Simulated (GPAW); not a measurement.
Crystal: Si.

```
Si
1.0
     2.62054    0.00000    0.00000
    -1.31027    2.26946    0.00000
     0.00000    0.00000    2.46635
Si
1
Cartesian
  0.0000 0.0000 0.0000
```

This isn't the form of Si at room conditions, which is diamond.

* Program: GPAW 26.7.0
* Task: relaxation of cell and atoms
* Functional: PBE
* Potentials or basis: GPAW PAW data sets (gpaw-data 1.2.1)
* Cutoff: 600 eV
* Basis: pw
* k mesh: 12 × 12 × 11
* Occupations: fermi-dirac, width 0.05 eV
* Spin: no spin polarisation

At the start: pressure 3.6 GPa; volume 14.67 Å³/atom.

Q: Where does the relaxation end?

A: Over 3 steps the energy falls by 6.6 meV/atom and the volume is 15.09 Å³/atom (+2.9 %); space group P6/mmm (No. 191, to 0.05 Å).

Step by step:
| step | energy change (eV) | largest force (eV/Å) | pressure (GPa) | volume (Å³) |
| --- | --- | --- | --- | --- |
| 1 | 0.0000 | 0.0000 | 3.57 | 14.67 |
| 2 | -0.0048 | 0.0000 | 1.81 | 14.87 |
| 3 | -0.0066 | 0.0000 | 0.10 | 15.09 |

Final structure:
```
CELL_PARAMETERS angstrom
2.63562 0.00000 0.00000
-1.31781 2.28251 0.00000
0.00000 0.00000 2.50897
ATOMIC_POSITIONS crystal
Si 0.00000 0.00000 0.00000
```

Caveat: the real-space grid changes only in steps as the cell moves.

The PBE cell relaxation behind this took 17 s of wall time on one thread of Arm Neoverse V2. The host was shared with other jobs.
